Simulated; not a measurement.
Level of theory: DFT PBE, scalar-relativistic, plane waves, PAW. Settings: cutoff 420 eV, Γ-centred meshes no coarser than 0.19 Å⁻¹ for metals and 0.3 Å⁻¹ for insulators (2π included), Gaussian smearing.

All energies are static (0 K, no zero-point motion). Only the structures computed here compete, so a lower one can exist. For metals, differences of a few meV/atom aren't resolved. No run is spin-polarised.

6 distinct structures were compared, and 2 of them are shown here.

Problem. Order these relaxed structures of BeMo₃ by energy, lowest first, with the energy over the lowest of them.
A.

```xyz
4
Lattice="3.8467 0.0000 0.0000 0.0000 3.8467 0.0000 0.0000 0.0000 3.8467" Properties=species:S:1:pos:R:3 pbc="T T T"
Be    0.0000    0.0000    0.0000
Mo    0.0000    1.9234    1.9234
Mo    1.9234    0.0000    1.9234
Mo    1.9234    1.9234    0.0000
```

B.

```xyz
8
Lattice="4.8395 0.0000 0.0000 0.0000 4.8395 0.0000 0.0000 0.0000 4.8395" Properties=species:S:1:pos:R:3 pbc="T T T"
Be    0.0000    0.0000    0.0000
Be    2.4198    2.4198    2.4198
Mo    1.2099    0.0000    2.4198
Mo    3.6296    0.0000    2.4198
Mo    0.0000    2.4198    1.2099
Mo    0.0000    2.4198    3.6296
Mo    2.4198    3.6296    0.0000
Mo    2.4198    1.2099    0.0000
```

Solution. B (0 meV/atom), A (165 meV/atom).

Timing: 8 of the runs behind this (PBE cell relaxation) needed 2.9 s to 2 min of wall time each (median 29 s), on 1 to 4 threads of Intel Xeon 6975P-C (Granite Rapids), where recorded. Launch command of the longest: `dft run input.yaml --threads 1 --pin off --max-ram 2560MiB --backend cpu --events-out ev --progress --plain --runs-dir out`. Some hosts were shared, and the program was a development build.
